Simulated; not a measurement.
Several faces are cut from this relaxed crystal of Hf₃N₂:

```
Hf N
1.0
     1.61304    0.93129    7.79384
    -1.61304    0.93129    7.79384
     0.00000   -1.86257    7.79384
Hf N
3 2
Direct
  0.77927 0.77927 0.77927
  0.22073 0.22073 0.22073
  0.00000 0.00000 0.00000
  0.61149 0.61149 0.61149
  0.38851 0.38851 0.38851
```

Miller indices refer to the conventional cell, a = 3.226 Å, b = 3.226 Å, c = 23.382 Å, α = 90.00°, β = 90.00°, γ = 120.00°.

Method: DFT PBE, scalar-relativistic, plane waves, PAW. Cutoff 420 eV, Γ-centred meshes, Gaussian smearing of 0.10 eV, no spin polarisation.

All atoms of each slab relax at the bulk's in-plane cell, with a dipole correction; γ is the mean of a slab's two faces. Bonds are neighbours within 10 % of the shortest distances in the bulk.

(1) How do these faces compare: (001), ending in Hf; (012), ending in Hf and N; (101), ending in Hf and N?

Faces whose slabs rebuild by over 0.8 Å, distort in their middle or lose their symmetry through the k mesh, and polar cuts of insulators, are left out. Of the terminations computed for a plane the cheapest is shown.

The slabs are thin, so differences under about 0.05 J/m² or 0.1 eV aren't settled, and faces are 1×1 cells, without the reconstructions that some real ones have. Spin-orbit coupling is left out, which matters for the bands of heavy elements. Hf3N2 comes from a database of computed cells and wasn't matched to a measured crystal.

Results:

(1) 
```json
{"face": "(001), ending in Hf", "planes": "10", "thickness (Å)": "13.1", "area (Å²)": "9.01", "cut bonds per Å²": "0.000", "γ as cut (J/m²)": "2.42", "γ relaxed (J/m²)": "2.39"}
{"face": "(012), ending in Hf and N", "planes": "20", "thickness (Å)": "10.3", "area (Å²)": "25.85", "cut bonds per Å²": "0.193", "γ as cut (J/m²)": "2.74", "γ relaxed (J/m²)": "2.17"}
{"face": "(101), ending in Hf and N", "planes": "20", "thickness (Å)": "10.6", "area (Å²)": "25.32", "cut bonds per Å²": "0.237", "γ as cut (J/m²)": "3.55", "γ relaxed (J/m²)": "2.57"}
```

The count of cut bonds doesn't pick the cheapest face here. Relaxation changes the order.

Wall times, where recorded: PBE single point (6 runs, 5 to 20 atoms), 6.6 s to 7.4 min each; PBE relaxation (3 runs, 10 to 20 atoms), 3.3 to 44 min each; PBE cell relaxation (3 runs, 5 atoms), 49 s to 7.3 min each. They ran on 2 to 8 threads of various Arm Neoverse and Intel Xeon processors. Launch command of the longest: `dft run input.yaml --threads 4 --pin off --max-ram 9216MiB --backend cpu --events-out ev --progress --plain --runs-dir out`. Each time covers all that its run computed. The hosts were shared, and the program was a development build.
